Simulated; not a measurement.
## TaF3: the effect of functional

Crystal: TaF3.

```xyz
4
Lattice="3.8485 0.0000 0.0000 0.0000 3.8485 0.0000 0.0000 0.0000 3.8485" Properties=species:S:1:pos:R:3 pbc="T T T"
Ta    0.0000    0.0000    0.0000
F     0.0000    0.0000    1.9242
F     0.0000    1.9242    0.0000
F     1.9242    0.0000    0.0000
```

The cell isn't the ideal one: volume scaled by 0.96.

Alike in all runs:

* Program: an electronic-structure code
* Task: single point
* Potentials or basis: built-in PAW
* Cutoff: 420 eV (not typed: the program's choice for these potentials)
* k mesh: 7 × 7 × 7
* Occupations: fermi-dirac, width 0.05 eV
* Spin: no spin polarisation

| functional | pressure (GPa) |
| --- | --- |
| LDA | ? |
| PBE | 35.0 |
| PBEsol | 29.4 |

What does the run with functional LDA give?

Pressure 24.2 GPa.

Caveats: the PAW data sets come from PBE, with cores solved anew for the run's functional, which leaves a small shift of forces and pressure (some runs).

Wall-clock times with 4 atoms in the input: LDA single point, 2.5 s; PBE single point, 2.9 s; PBEsol single point, 3.1 s. They ran on one thread of Intel Xeon at 2.3 GHz. Each time covers all that its run computed. The hosts were shared with other jobs. The program was a development build.
